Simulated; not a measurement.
A first try at an equation of state with a fit of GaSe, space group R3m, using the program through its Python package.

`eos_gase.py`
```python
# -*- coding: utf-8 -*-
"""Equation of state of GaSe."""

import dft as az
import numpy as np

VECTORS = np.array([
    [1.88709, 1.089512, 8.704699],
    [-1.88709, 1.089512, 8.704699],
    [0.0, -2.179024, 8.704699],
])
SITES = [
    ("Ga", [0.953187, 0.953187, 0.953187]),
    ("Ga", [0.04646, 0.04646, 0.04646]),
    ("Se", [0.242328, 0.242328, 0.242328]),
    ("Se", [0.424025, 0.424025, 0.424025]),
]


def build(cell):
    crystal = az.Crystal(lattice=az.Lattice.of(cell))
    for symbol, position in SITES:
        crystal = crystal.atom(symbol, position)
    return crystal

# scale the volume, keep shape and fractions
volumes, energies, pressures = [], [], []
for scale in np.linspace(0.94, 1.06, 7):
    cell = VECTORS * scale ** (1 / 3)
    calc = (
        build(cell).calculation()
        .functional("PBEsol", dispersion="d3bj")
        .basis(510)
        .occupations("fixed")
        .scf(max_iterations=2)
        .kpoints(6, 6, 6)
        .stress()
    )
    summary = calc.run(threads=1, backend="cpu").report
    volumes.append(abs(np.linalg.det(cell)) / len(SITES))
    energies.append(summary["free_energy_ev"] / len(SITES))
    pressures.append(np.trace(summary["stress_gpa"]) / 3)
    print(f"V = {volumes[-1]:8.4f} A^3/atom  F = {energies[-1]:.5f} eV/atom  P = {pressures[-1]:8.3f} GPa")

# third-order Birch-Murnaghan: a cubic in V^(-2/3)
x = np.array(volumes) ** (-2 / 3)
poly = np.polynomial.Polynomial.fit(x, energies, 3).convert()
roots = poly.deriv().roots()
x0 = min((r.real for r in roots if abs(r.imag) < 1e-9 and poly.deriv(2)(r.real) > 0), key=lambda r: abs(r - x.mean()))
v0 = x0 ** -1.5
b0 = 4 / 9 * poly.deriv(2)(x0) * v0 ** (-7 / 3) * 160.21766
b1 = 4 + 2 / 3 * x0 * poly.deriv(3)(x0) / poly.deriv(2)(x0)
print(f"V0 = {v0:.4f} A^3/atom, B0 = {b0:.1f} GPa, dB/dP = {b1:.2f}")
```

```console
$ python eos_gase.py
Traceback (most recent call last):
  File "eos_gase.py", line 39, in <module>
    summary = calc.run(threads=1, backend="cpu").report
              ~~~~~~~~^^^^^^^^^^^^^^^^^^^^^^^^^^
  ...
dft.NonConvergedError: did not converge after 2 iterations: dr2 = 1.40e-3 (threshold 1.00e-7), under the density mixer `msr1`, which `scf.mixing.algorithm: auto` chose by the deck's other keys (type `scf.mixing.algorithm: msr1` to keep it); at k-index 31, counted from 0 in this SCF's own list of k-points, the highest band that the last eigensolve's fill by count filled, 6.556480 eV, and the lowest that it left empty, 8.086166 eV, lay 1.530e0 eV apart, the closest at any k-point: where those lie closer than the levels still move from one iteration to the next, and no symmetry of the run holds them equal, such a fill need not settle, and opposed starting moments at zero total moment, or else a narrow smearing, may settle it (`scf.occupations.method`, Limitations, in the input reference); raise `scf.max_iter`, which need not help a stalled SCF, or adjust the mixing (`scf.mixing`) or, under a smearing, its width (`scf.occupations.width`, in either direction: another width is another result); this SCF holds its density and magnetisation to the symmetry operations that it keeps, and cannot end on a state that breaks one of them: if the state sought breaks one, re-run with [...]
```
(Library frames cut from the traceback.)

Find the fault and give the corrected script.

The fault: the SCF is allowed too few iterations. Mended:

```diff
--- before
+++ after
@@ -34,3 +34,2 @@
         .occupations("fixed")
-        .scf(max_iterations=2)
         .kpoints(6, 6, 6)
```

After the fix:

```console
$ python eos_gase.py
V =  25.2347 A^3/atom  F = -4584.50129 eV/atom  P =    1.482 GPa
V =  25.7716 A^3/atom  F = -4584.50405 eV/atom  P =    0.193 GPa
V =  26.3085 A^3/atom  F = -4584.50274 eV/atom  P =   -0.957 GPa
V =  26.8454 A^3/atom  F = -4584.49778 eV/atom  P =   -1.982 GPa
V =  27.3823 A^3/atom  F = -4584.48957 eV/atom  P =   -2.896 GPa
V =  27.9192 A^3/atom  F = -4584.47848 eV/atom  P =   -3.710 GPa
V =  28.4561 A^3/atom  F = -4584.46481 eV/atom  P =   -4.434 GPa
V0 = 25.8574 A^3/atom, B0 = 57.6 GPa, dB/dP = 4.57
```

Notes:
- Absolute energies stand on the zero of these potentials, so only differences at equal settings mean something.
- Shape and fractional positions are held along the curve, so the bulk modulus is an upper value where they are free to relax.
- For a gap this small the mesh is coarse, and bands can meet between its points.
- Pressure is positive in compression.
- This cell is a computed structure, which may not be the phase found in nature.
- Run time: 69 s on 1 thread of Arm Neoverse V2, on a shared host, peak memory 0.48 GiB.
